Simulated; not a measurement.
# Zn (Im-3m): settings compared

The runs below take Zn through single point, relaxation of cell and atoms, with r2SCAN50, HF.

Program: an electronic-structure code. These are calculated values, not measurements. Logs are shortened: lines on timing, memory, paths and dates and some standing lists are left out, and cuts for length are marked.

### 1 The crystal as given

It takes space group Im-3m (No. 229, cubic). The conventional cell has a = 3.138 Å, b = 3.138 Å, c = 3.138 Å, α = 90.00°, β = 90.00°, γ = 90.00°. Around Zn (site symmetry m-3m) lie 8 Zn at 2.72 Å.

This isn't the form of Zn at room conditions, which is hcp.

### 2 Single point, r2SCAN50

Contents of input.yaml:

```yaml
crystal:
  lattice:
    - [-1.569037, 1.569037, 1.569037]
    - [1.569037, -1.569037, 1.569037]
    - [1.569037, 1.569037, -1.569037]
  atoms:
    - { symbol: Zn, position: [0.0, 0.0, 0.0] }
hamiltonian:
  xc: r2scan50
  pseudopotentials: { kind: paw }
kpoints:
  mp_grid: { grid: [6, 6, 6] }
scf:
  occupations: { method: fermi_dirac, width: 0.05 }
output:
  forces: true
  stress: true
  eigenvalues: true
```

Potentials or basis: built-in PAW.

The run is started by

```sh
dft run input.yaml --threads 2 --pin off --max-ram 5632MiB --backend cpu --events-out ev --progress --plain --runs-dir out
```

What it wrote:

```text
Warning: output.stress: scf.convergence.dr2_threshold = 1e-7 eV (the SCF's general default) is looser than the 1e-10 eV advised for a printed stress (1e-10 eV for each atom of the cell: 1). What an SCF threshold leaves in a stress goes as its square root, and in the free energy as the threshold itself, and one threshold admits the most on a small cell: of the crystals measured, under no hybrid functional and no lock of the moments, on runs that ended without the residual-converged pass, on stresses that held no estimate of that error, the worst erred by over 100 MPa in a component at 1e-7 eV an atom and by under 5 at 1e-10. Set scf.convergence.dr2_threshold to 1e-10 eV or tighter. The threshold is an SCF's pass mark: one that does not reach it within its budget of iterations ends unconverged, or closes short of it on a stop that the run arms, and scf.convergence.dr2_threshold's page says what that costs each kind of run
Warning: output.stress: scf.exx.energy_threshold = 1e-6 eV is looser than the 1e-8 eV advised for a stress under a hybrid functional (1e-8 eV for each atom of the cell: 1). Every SCF of the exchange loop can meet its threshold on dr2 while the loop round them stops early: no threshold on dr2 bounds what that leaves in the stress. Set scf.exx.energy_threshold to 1e-8 eV or tighter. The threshold is the loop's pass mark: a loop that does not reach it within its budget of cycles ends unconverged, and scf.exx.energy_threshold's page has the law
Warning: RAYON_NUM_THREADS=2 ignored (pool sized by the plan → 2); use --threads N
Engine: dft, x86_64-unknown-linux-gnu
Pseudopotentials: kind: paw
Pseudopotential: Zn, paw, valence charge 12, recommended cutoff 500 eV (meta_gga), Zn.paw
Functional definition: r2SCAN50
  parameter a = 0.5
  parameter k0 = 0.174
  parameter k1 = 0.065
  parameter a1 = 4.9479
  exchange = (1 - a)*r2scan_x(k0 = k0, k1 = k1, a1 = a1) + a*exact_x
  correlation = r2scan_c
Crystal: 1 atoms, lattice volume = 15.451 Å³
Basis set: ecut = 500 eV, 381 PW (Γ), exchange–correlation on 80×80×80 points (64 copies of the dense FFT grid, shifted against one another)
Bands: 10, of which v1, the nominal top of the filled ones, is band 6 counted from 1 (5 counted from 0)
Symmetry: 48 space group operations
Space group: Im-3m (ITA 229), of the structure as read, at distance tolerance 2.5e-5 Å
k-points: 16 of 216
Non-local potential: Zn, projectors of the file, l = 0: 2, l = 1: 2, l = 2: 3, l = 3: 1
PAW form: soft (Blöchl's): semilocal exchange-correlation on the pseudo side does not see the compensation charge
PAW frozen core: Zn, regenerated for the run's functional, and the local potential with it (the file was generated under x = pbe(κ = 0.804, μ = 0.2195149727645171), c = pbe(β = 0.06672455060314922))
PAW one-centre angular grid: Zn, 590 points (default); XC on 261 of its mesh's 2673 points in the sphere
Initial density: superposition of atomic densities (neutral atoms: chi_scale 0, normalization atom), corrected by the library's trained network
Initial wavefunctions: pseudopotential atomic-orbital guess
Functional: x = r2scan, c = r2scan; τ floored in thin density (d = 2e-4 eV/Å³), warm-up for x = 0.5 r2scan + 0.5 exact, c = r2scan; τ floored in thin density (d = 2e-4 eV/Å³)
SCF iter   1: F=—  HF=-3325.586108 eV  |F-HF|=—  |Δ(HF+E_count)|=         —  Δρ=2.84e-2  dr2=6.27e-2  dr2_τ=6.79e-4  ethr=1.77e-3  ⟨swp⟩=10.2  Hψ=863  notcnv=0
preconditioner: auto → none  [insulator: Δε(μ)=0.615 eV  Ē_g=18.316 eV  σ=0.050 eV  W_gap=0.75  n_scr=0 (ndim 8)  ℏωp=32.7 eV  f_vac=0.000  D(μ)=0.42/eV (n_scr^D=0)]
SCF iter   2: F=—  HF=-3325.570346 eV  |F-HF|=—  |Δ(HF+E_count)|=   1.58e-2  Δρ=9.82e-3  dr2=9.34e-3  dr2_τ=3.32e-4  ethr=5.22e-4  ⟨swp⟩=4.3  Hψ=536  notcnv=0  defer=2
iter 3 solved again at ethr=4.69e-6 eV; its pass at ethr=7.79e-5 eV (dr2=5.62e-4 eV) is discarded
SCF iter   3: F=—  HF=-3325.562925 eV  |F-HF|=—  |Δ(HF+E_count)|=   7.42e-3  Δρ=3.07e-3  dr2=5.63e-4  dr2_τ=2.47e-6  ethr=4.69e-6  ⟨swp⟩=2.0  Hψ=717  notcnv=0
SCF iter   4: F=—  HF=-3325.563073 eV  |F-HF|=—  |Δ(HF+E_count)|=   1.48e-4  Δρ=1.70e-4  dr2=4.11e-6  dr2_τ=6.89e-8  ethr=4.69e-6  ⟨swp⟩=2.9  Hψ=288  notcnv=0
SCF iter   5: F=—  HF=-3325.563077 eV  |F-HF|=—  |Δ(HF+E_count)|=   3.35e-6  Δρ=6.51e-5  dr2=4.90e-7  dr2_τ=9.61e-9  ethr=3.42e-8  ⟨swp⟩=4.0  Hψ=433  notcnv=0
SCF iter   6: F=—  HF=-3325.563077 eV  |F-HF|=—  |Δ(HF+E_count)|=   1.01e-7  Δρ=3.75e-5  dr2=1.11e-7  dr2_τ=1.82e-9  ethr=4.08e-9  ⟨swp⟩=3.6  Hψ=329  notcnv=0
SCF iter   7: F=—  HF=-3325.563077 eV  |F-HF|=—  |Δ(HF+E_count)|=   9.64e-9  Δρ=1.68e-5  dr2=2.26e-8  dr2_τ=7.38e-11  ethr=9.21e-10  ⟨swp⟩=3.2  Hψ=293  notcnv=0
SCF iter   8: F=-3325.563077 eV  HF=-3325.563077 eV  |F-HF|=1.09e-11  |Δ(HF+E_count)|=   2.17e-9  Δρ=1.48e-6  dr2=2.14e-10  dr2_τ=8.05e-12  ethr=1.88e-10  ⟨swp⟩=3.1  Hψ=308  notcnv=0
SCF 1 converged in 8 iterations: F = -3325.563077 eV  dr2 = 2.14e-10
Initial density: handed on by an earlier stage of this run
Initial wavefunctions: those handed on with the density
Functional: x = 0.5 r2scan + 0.5 exact, c = r2scan; τ floored in thin density (d = 2e-4 eV/Å³)
Frozen-core exchange: fock
iter 1 solved again at ethr=1.23e-3 eV; its pass at ethr=1.00e-1 eV (dr2=1.48e-1 eV) is discarded
SCF iter   1: F=—  HF=-3322.681247 eV  |F-HF|=—  |Δ(HF+E_count)|=         —  Δρ=4.45e-2  dr2=1.66e-1  dr2_τ=1.84e-4  ethr=1.23e-3  ⟨swp⟩=3.8  Hψ=714  notcnv=0
preconditioner: auto → none  [insulator: Δε(μ)=1.812 eV  Ē_g=25.379 eV  σ=0.050 eV  W_gap=0.75  n_scr=0 (ndim 8)  ℏωp=32.7 eV  f_vac=0.000  D(μ)=0.42/eV (n_scr^D=0)]
SCF iter   2: F=—  HF=-3322.626113 eV  |F-HF|=—  |Δ(HF+E_count)|=   5.51e-2  Δρ=1.66e-3  dr2=5.77e-3  dr2_τ=4.43e-4  ethr=1.23e-3  ⟨swp⟩=3.3  Hψ=431  notcnv=0
SCF iter   3: F=—  HF=-3322.622109 eV  |F-HF|=—  |Δ(HF+E_count)|=   4.00e-3  Δρ=5.81e-3  dr2=9.71e-3  dr2_τ=6.52e-6  ethr=2.04e-6  ⟨swp⟩=4.0  Hψ=513  notcnv=0
SCF iter   4: F=—  HF=-3322.621891 eV  |F-HF|=—  |Δ(HF+E_count)|=   2.18e-4  Δρ=2.00e-3  dr2=7.57e-3  dr2_τ=5.21e-7  ethr=2.04e-6  ⟨swp⟩=2.3  Hψ=264  notcnv=0
[... 40 lines left out ...]
SCF iter  20: F=—  HF=-3322.655335 eV  |F-HF|=—  |Δ(HF+E_count)|=   9.14e-4  Δρ=4.02e-4  dr2=5.95e-4  dr2_τ=3.13e-7  ethr=1.73e-12  ⟨swp⟩=5.6  Hψ=615  notcnv=0
SCF iter  21: F=—  HF=-3322.655331 eV  |F-HF|=—  |Δ(HF+E_count)|=   3.94e-6  Δρ=3.84e-4  dr2=5.89e-4  dr2_τ=1.98e-7  ethr=1.73e-12  ⟨swp⟩=5.0  Hψ=612  notcnv=0
SCF iter  22: F=—  HF=-3322.655328 eV  |F-HF|=—  |Δ(HF+E_count)|=   3.85e-6  Δρ=2.68e-4  dr2=5.77e-4  dr2_τ=1.29e-7  ethr=1.73e-12  ⟨swp⟩=5.0  Hψ=658  notcnv=0
SCF iter  23: F=-3322.656287 eV  HF=-3322.656291 eV  |F-HF|=4.40e-6  |Δ(HF+E_count)|=   9.63e-4  Δρ=1.94e-4  dr2=9.97e-6  dr2_τ=4.52e-8  ethr=1.73e-12  ⟨swp⟩=5.9  Hψ=688  notcnv=0
SCF 4 stopped early in 23 iterations: F = -3322.656287 eV  dr2 = 9.97e-6
hybrid outer 3: dexx = +6.438e-3 eV, tail = 5.87e-5 eV, Δε = 3.45e-1 eV (about 6.51e-2 eV left of the loop's levels)
Frozen-core exchange: fock
SCF iter   1: F=—  HF=-3322.656600 eV  |F-HF|=—  |Δ(HF+E_count)|=         —  Δρ=3.74e-5  dr2=3.13e-7  dr2_τ=4.52e-10  ethr=9.96e-7  ⟨swp⟩=2.2  Hψ=323  notcnv=0
preconditioner: auto → none  [insulator: Δε(μ)=1.753 eV  Ē_g=24.768 eV  σ=0.050 eV  W_gap=0.81  n_scr=0 (ndim 8)  ℏωp=32.7 eV  f_vac=0.000  D(μ)=0.45/eV (n_scr^D=0)]
SCF iter   2: F=—  HF=-3322.656600 eV  |F-HF|=—  |Δ(HF+E_count)|=   1.03e-8  Δρ=4.22e-6  dr2=1.68e-7  dr2_τ=1.44e-10  ethr=1.03e-9  ⟨swp⟩=3.9  Hψ=383  notcnv=0
SCF iter   3: F=—  HF=-3322.656600 eV  |F-HF|=—  |Δ(HF+E_count)|=   1.91e-9  Δρ=8.15e-7  dr2=1.61e-7  dr2_τ=1.25e-12  ethr=2.17e-11  ⟨swp⟩=3.8  Hψ=340  notcnv=0
SCF iter   4: F=—  HF=-3322.656601 eV  |F-HF|=—  |Δ(HF+E_count)|=   6.14e-7  Δρ=2.73e-5  dr2=8.89e-8  dr2_τ=2.04e-10  ethr=1.00e-12  ⟨swp⟩=5.1  Hψ=548  notcnv=0
SCF iter   5: F=—  HF=-3322.656601 eV  |F-HF|=—  |Δ(HF+E_count)|=   4.15e-8  Δρ=2.25e-6  dr2=7.27e-9  dr2_τ=1.99e-11  ethr=1.00e-12  ⟨swp⟩=5.0  Hψ=495  notcnv=0
SCF iter   6: F=—  HF=-3322.656601 eV  |F-HF|=—  |Δ(HF+E_count)|=  1.56e-10  Δρ=2.78e-7  dr2=6.99e-9  dr2_τ=3.43e-13  ethr=1.00e-12  ⟨swp⟩=2.9  Hψ=276  notcnv=0
SCF iter   7: F=—  HF=-3322.656601 eV  |F-HF|=—  |Δ(HF+E_count)|=   2.67e-8  Δρ=5.39e-6  dr2=3.32e-9  dr2_τ=7.92e-12  ethr=1.00e-12  ⟨swp⟩=4.8  Hψ=464  notcnv=0
SCF iter   8: F=—  HF=-3322.656601 eV  |F-HF|=—  |Δ(HF+E_count)|=   1.71e-9  Δρ=3.24e-8  dr2=2.32e-11  dr2_τ=2.79e-14  ethr=1.00e-12  ⟨swp⟩=4.0  Hψ=453  notcnv=0
Mixer restart at iter 8: flushing history
SCF iter   9: F=-3322.656601 eV  HF=-3322.656601 eV  |F-HF|=5.00e-12  |Δ(HF+E_count)|=  7.73e-11  Δρ=1.94e-7  dr2=2.91e-12  dr2_τ=8.62e-15  ethr=1.00e-12  ⟨swp⟩=2.4  Hψ=266  notcnv=0
SCF 5 converged in 9 iterations: F = -3322.656601 eV  dr2 = 2.91e-12
  Residual-converged pass: ⟨swp⟩=4.2  Hψ=465  notcnv=0  max |occ|·‖R‖ = 8.7e-9 eV (tolerance 1.0e-8 eV)  dr2=4.89e-12  dr2_τ=1.67e-14  dr2_onsite=3.55e-12  max |Δocc| = 1.1e-14
hybrid outer 4: dexx = +7.090e-7 eV, tail = 1.23e-8 eV, Δε = 3.95e-2 eV (about 7.88e-3 eV left of the loop's levels)
hybrid SCF converged: 4 outer / 46 inner (+8 warm-up), last move |dexx| = 7.09e-7 eV, tail = 1.23e-8 eV
Stability not checked: this state was not tested for a lower state beside it, because the functional holds exact exchange (a hybrid, or Hartree-Fock), whose exchange loop this test does not read (fock_operator; see scf.lower_state_search)
Free energy (F): -3322.656601 eV
Frozen-core exchange: fock
Harris-Foulkes:  -3322.656601 eV  (|F-HF|=5.00e-12)
Internal energy: -3322.653008 eV  (E = F + TS)
E sigma→0 (E₀):  -3322.654805 eV
Entropy (-TS):   -0.003593 eV (-3.593 meV/atom)
Fermi energy:    11.682166 eV
--- Per-component energies (eV) ---
  E_band       = -15.490457
  E_kinetic    = 129.507986
  E_local      = -1562.356154  (includes V_loc(G=0)·N_el)
  E_nonlocal   = 621.808177
  E_hartree    = 664.092894
  E_xc         = -67.793663
  E_vxc        = -29.008076  (∫ρ·V_xc dr)
  E_exx        = -93.340393  (= α·E_x^exact, valence–valence)
  E_paw        = -1813.233694  (= ΣΔE_a)
  E_vpaw       = -318.227608  (= ΣTr[D̂ρ^β])
  E_aug_tail   = -0.000067  (compensation charges beyond the density's cutoff)
  E_vtau       = 1.280107  (kinetic-family band-sum trace: ∫τ·v_τ [+ j·A + Jᵃ·Aᵃ] dr)
  E_ewald      = -1202.350342
  E_core_change = 1.012250  (= ΣΔE_core)
  E_smearing   = -0.003593  (= −TS)
  E_closure    = -0.000002  (closes the sum)
  Σ components = -3322.656601   (vs F -3322.656601, Δ=0.00e0)
--- Forces (eV/Å), atoms counted from 1 ---
  atom   1  Zn    -0.00000000     0.00000000     0.00000000
  max |Σ_I F_I| component: 6.98e-32 eV/Å
--- Stress (GPa, compression-positive) ---
       -1.515310       0.000000       0.000000
        0.000000      -1.515310      -0.000000
        0.000000       0.000000      -1.515310
  P = ⅓ Tr σ = -1.5153 GPa (-15.153 kbar)
--- Band table (eV; the first three rows and the last of 16) ---
  k-point 0: bands = ["-3.3089", "-2.7046", "-2.7046", "-2.7046", "-2.2288", "-2.2288", "34.0186", "34.0186", "34.0186", "34.0909"]
  k-point 1: bands = ["-2.8267", "-2.7787", "-2.4980", "-2.3080", "-2.2225", "-2.0431", "25.7015", "29.9521", "30.3097", "31.3940"]
  k-point 2: bands = ["-3.0433", "-2.9257", "-2.2682", "-2.2044", "-2.0586", "1.4608", "17.0300", "26.5302", "27.2897", "29.3615"]
  k-point 15: bands = ["-3.2488", "-3.2488", "-1.8936", "-1.8936", "-1.8936", "17.0104", "17.0104", "17.0104", "21.0249", "21.0249"]
```

Wall time 11 s (2 threads of Intel Xeon Platinum 8223CL at 3.00GHz (Skylake/Cascade Lake), shared host); peak memory 0.7 GiB.

What came out:

```yaml
Free_energy: -3322.6566 eV
Pressure: -1.5 GPa
Band_gap_on_the_k_mesh: none (metal or under the smearing width)
```

Levels at points of the mesh, in eV from the Fermi level:
| k point | band 2 | band 3 | band 4 | band 5 | band 6 | band 7 | band 8 | band 9 | band 10 |
| --- | --- | --- | --- | --- | --- | --- | --- | --- | --- |
| (0.00, 0.00, 0.00) | -14.39 | -14.39 | -14.39 | -13.91 | -13.91 | 22.34 | 22.34 | 22.34 | 22.41 |
| (0.00, 0.00, -0.50) | -14.68 | -13.91 | -13.88 | -13.51 | -5.17 | -2.50 | 13.60 | 14.55 | 17.02 |
| (-0.50, -0.50, -0.50) | -14.93 | -13.58 | -13.58 | -13.58 | 5.33 | 5.33 | 5.33 | 9.34 | 9.34 |

Caveat: the k mesh is coarse (spacing up to 0.47 Å⁻¹), so the values aren't converged, least of all with exact exchange; the PAW data sets come from PBE, with cores solved anew for the run's functional, which leaves a small shift of forces and pressure; the thresholds are loose for stress.

### 3 Single point, HF

Edit input.yaml of step 2 so:

```diff
@@ -8,3 +8,3 @@
 hamiltonian:
-  xc: r2scan50
+  xc: hf
   pseudopotentials: { kind: paw }
```

Potentials or basis: built-in PAW.

The run is started by

```sh
dft run input.yaml --threads 2 --pin off --max-ram 5632MiB --backend cpu --events-out ev --progress --plain --runs-dir out
```

Run time: 9.6 s. Hardware: 2 threads of Intel Xeon Platinum 8223CL at 3.00GHz (Skylake/Cascade Lake), shared host; peak memory 0.58 GiB.

The run converged. Its results:

```yaml
Free_energy: -3279.8397 eV
Pressure: 12.4 GPa
Band_gap_on_the_k_mesh: none (metal or under the smearing width)
```

Levels at points of the mesh, in eV from the Fermi level:
```
              k point  band 2  band 3  band 4  band 5  band 6  band 7  band 8  band 9  band 10
   (0.00, 0.00, 0.00)  -20.49  -20.49  -20.03  -20.03  -18.59   24.45   24.45   24.45    24.86
  (0.00, 0.00, -0.50)  -20.76  -20.02  -20.00  -19.60   -6.86   -3.46   15.72   16.55    19.06
(-0.50, -0.50, -0.50)  -20.98  -19.67  -19.67  -19.67    6.84    6.84    6.84   10.79    10.79
```

Caveat: the k mesh is coarse (spacing up to 0.47 Å⁻¹), so the values aren't converged, least of all with exact exchange; the pressure holds a Pulay correction of +0.5 GPa for the finite cutoff; the PAW data sets come from PBE, with cores solved anew for the run's functional, which leaves a small shift of forces and pressure; the thresholds are loose for stress.

### 4 Relaxation of cell and atoms, HF

Edit input.yaml of step 3 so:

```diff
@@ -18 +18,5 @@
   eigenvalues: true
+relax:
+  f_tol: 0.01
+  max_steps: 40
+  cell: { stress_tol: 0.05 }
```

The run is started by

```sh
dft run input.yaml --threads 2 --pin off --max-ram 5632MiB --backend cpu --events-out ev --progress --plain --runs-dir out
```

Wall time 50 s (2 threads of Intel Xeon Platinum 8223CL at 3.00GHz (Skylake/Cascade Lake), shared host); peak memory 0.66 GiB.

It converged, with:

- Free energy: -3279.9356 eV
- Relaxed volume: 18.35 Å³/atom
- Relaxed cell: a = 2.878 Å, b = 2.878 Å, c = 2.878 Å, α = 109.47°, β = 109.47°, γ = 109.47°
- Space group after relaxing (to 0.05 Å): Im-3m (No. 229)
- Energy gained by relaxing: 95.9 meV/atom
- Ionic steps: 7
- Pressure after relaxing: 0.0 GPa
- Band gap on the k mesh: none (metal or under the smearing width)

The path:
| step | energy change (eV) | largest force (eV/Å) | volume (Å³) |
| --- | --- | --- | --- |
| 1 | 0.0000 | 0.0000 | 15.45 |
| 2 | -0.0844 | 0.0000 | 17.56 |
| 3 | -0.0886 | 0.0000 | 18.17 |
| 4 | -0.0885 | 0.0000 | 18.39 |
| 5 | -0.0958 | 0.0000 | 18.39 |
| 6 | -0.0959 | 0.0000 | 18.35 |
| 7 | -0.0959 | 0.0000 | 18.35 |

Final structure:
```
Zn
1.0
    -1.66150    1.66150    1.66150
     1.66150   -1.66150    1.66150
     1.66150    1.66150   -1.66150
Zn
1
Direct
  0.00000 0.00000 0.00000
```

Levels at points of the mesh, in eV from the Fermi level:
| k point | band 2 | band 3 | band 4 | band 5 | band 6 | band 7 | band 8 | band 9 | band 10 |
| --- | --- | --- | --- | --- | --- | --- | --- | --- | --- |
| (0.00, 0.00, 0.00) | -20.34 | -20.34 | -20.02 | -20.02 | -17.08 | 21.57 | 21.57 | 21.57 | 22.56 |
| (0.00, 0.00, -0.50) | -20.52 | -20.01 | -20.00 | -19.73 | -6.06 | -3.92 | 13.86 | 15.00 | 17.14 |
| (-0.50, -0.50, -0.50) | -20.64 | -19.77 | -19.77 | -19.77 | 6.15 | 6.15 | 6.15 | 9.77 | 9.77 |

Caveat: the k mesh is coarse (spacing up to 0.47 Å⁻¹), so the values aren't converged, least of all with exact exchange; the volume moved by over 15 %; the plane-wave basis is chosen anew once the cell has moved, so the energies of steps on either side of that aren't comparable; the pressure holds a Pulay correction of +0.4 GPa for the finite cutoff; the PAW data sets come from PBE, with cores solved anew for the run's functional, which leaves a small shift of forces and pressure.

### 5 The runs side by side

| task | level | cell | cutoff (eV) | gap on the mesh (eV) | pressure (GPa) |
| --- | --- | --- | --- | --- | --- |
| single point | r2SCAN50 | as given | 500 | none | -1.5 |
| single point | HF | as given | 420 | none | 12.4 |
| relaxation of cell and atoms | HF | relaxed | 420 | none | 0.0 |

Alike in all rows: potentials or basis built-in PAW; no spin polarisation; k mesh 6 × 6 × 6; smearing fermi-dirac 0.05 eV; the mesh is coarse, so values aren't converged.

Caveats: all runs use coarse meshes; the PAW data sets come from PBE, with cores solved anew for the run's functional, which leaves a small shift of forces and pressure; the thresholds are loose for stress (some runs); the volume moved by over 15 % (some runs); the plane-wave basis is chosen anew once the cell has moved, so the energies of steps on either side of that aren't comparable (some runs).

Total energies depend on the potentials used, so only differences within one code and one set of settings carry meaning.
